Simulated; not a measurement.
Geometry optimisation: input, command and trajectory.

```yaml
crystal:
  lattice:
    - [1.965109438, 1.134556463, 6.4172648725]
    - [-1.965109438, 1.134556463, 6.4172648725]
    - [0.0, -2.2691129261, 6.4172648725]
  atoms:
    - { symbol: Ga, position: [0.9975557, 0.9975557, 0.9975557] }
    - { symbol: Ga, position: [0.50249104, 0.50249104, 0.50249104] }
    - { symbol: P, position: [0.62501978, 0.62501978, 0.62501978] }
    - { symbol: As, position: [0.12493347, 0.12493347, 0.12493347] }
basis:
  ecutwfc: 420
kpoints:
  mp_grid: { grid: [12, 12, 12] }
hamiltonian:
  xc: pbesol
scf:
  occupations: { method: gaussian, width: 0.02 }
output:
  forces: true
  stress: true
  eigenvalues: true
relax:
  adjacent_minimum: "off"
  f_tol: 0.005
  max_steps: 80
  cell: { stress_tol: 0.05 }
```

```bash
dft run input.yaml --threads 1 --pin off --max-ram 2560MiB --backend cpu --events-out ev --progress --plain --runs-dir out
```

All numbers below come from DFT PBEsol, scalar-relativistic, plane waves, PAW.

Of 4 frames 3 are shown, positions in Å and forces in eV/Å; the SCF threshold varies from step to step. Steps run on the plane waves of an earlier cell, with a Pulay correction in the pressure. The basis is chosen afresh for the last frame, the zero of the energies, and at times for earlier ones too; energy and pressure step there, also at an unchanged geometry.

```xyz
4
Lattice="1.9651 1.1346 6.4173 -1.9651 1.1346 6.4173 0.0000 -2.2691 6.4173" Properties=species:S:1:pos:R:3:forces:R:3 pbc="T T T" step=1 free_energy_over_end_meV_per_atom=0.17 pressure_GPa=-0.40
Ga    0.0000    0.0000   19.2047    0.0000    0.0000   -0.0108
Ga    0.0000    0.0000    9.6739    0.0000    0.0000    0.0136
P     0.0000    0.0000   12.0328    0.0000    0.0000    0.0218
As    0.0000    0.0000    2.4052    0.0000    0.0000   -0.0246
4
Lattice="1.9618 1.1326 6.4122 -1.9618 1.1326 6.4122 0.0000 -2.2653 6.4122" Properties=species:S:1:pos:R:3:forces:R:3 pbc="T T T" step=2 free_energy_over_end_meV_per_atom=-0.01 pressure_GPa=-0.09
Ga    0.0000    0.0000   19.1891    0.0000    0.0000   -0.0073
Ga    0.0000    0.0000    9.6679    0.0000    0.0000   -0.0009
P     0.0000    0.0000   12.0248    0.0000    0.0000    0.0014
As    0.0000    0.0000    2.4004    0.0000    0.0000    0.0068
4
Lattice="1.9611 1.1322 6.4086 -1.9611 1.1322 6.4086 0.0000 -2.2645 6.4086" Properties=species:S:1:pos:R:3:forces:R:3 pbc="T T T" step=4 free_energy_over_end_meV_per_atom=0.00 pressure_GPa=0.00
Ga    0.0000    0.0000   19.1779    0.0000    0.0000    0.0003
Ga    0.0000    0.0000    9.6625    0.0000    0.0000    0.0001
P     0.0000    0.0000   12.0183    0.0000    0.0000    0.0008
As    0.0000    0.0000    2.3995    0.0000    0.0000   -0.0011
```

It took 3.8 min on 1 thread of Intel(R) Xeon(R) Platinum 8259CL CPU @ 2.50GHz (Skylake/Cascade Lake) (shared host), peak memory 0.7 GiB.